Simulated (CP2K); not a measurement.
**LaMg under changes of volume**

One of the cells (31.167 Å³/atom); the others are scaled copies at fixed shape and fractional positions:

```
CELL_PARAMETERS angstrom
3.96500 0.00000 0.00000
0.00000 3.96500 0.00000
0.00000 0.00000 3.96500
ATOMIC_POSITIONS crystal
La 0.50000 0.50000 0.50000
Mg 0.00000 0.00000 0.00000
```

```yaml
Program: CP2K 2026.2
Functional: r2SCAN
Potentials_or_basis: POTENTIAL_UZH La GTH-SCAN-q11, Mg GTH-SCAN-q10; TZVP-MOLOPT-SR-GTH, TZVP-MOLOPT-SCAN-GTH basis
Density_cutoff: 19048 eV
k_mesh: 7 × 7 × 7
Occupations: fermi-dirac, width 0.1 eV
Spin: no spin polarisation
```

| volume (Å³/atom) | energy over the lowest point (meV/atom) | pressure (GPa) |
| --- | --- | --- |
| 29.297 | 41.98 | 4.3 |
| 29.921 | 27.42 | 3.3 |
| 30.544 | ? | ? |
| 31.167 | 8.59 | 1.6 |
| 31.791 | 3.71 | 0.9 |
| 32.414 | 0.00 | 0.0 |
| 33.037 | 1.51 | -0.6 |

Task: What does the run at 30.544 Å³/atom give?

Result: Energy over the lowest point 16.36 meV/atom; pressure 2.4 GPa.

Worked out: A Birch-Murnaghan fit of order 3 (a polynomial in V^(-2/3)) to the other rows has its minimum at 32.63 Å³/atom with B0 = V·E''(V) = 37 GPa (rough, since the energies scatter). It gives 16.60 meV/atom at 30.544 Å³/atom, against the run's 16.36, and -dE/dV = 2.5 GPa, against 2.4.

Energies are extrapolated to zero smearing.

Caveats: the basis of atomic orbitals isn't converged, which shifts pressures, moduli and gaps.

Run times: 6 timed runs behind this (r2SCAN single point; inputs of 2 atoms) needed 2.5 to 3.2 min of wall time each (median 3 min), on one thread of Arm Neoverse V2. Launch command: `OMP_NUM_THREADS=1 cp2k.psmp -i lamg_eos.inp -o lamg_eos.out`. The hosts were shared with other jobs, which can slow a run.
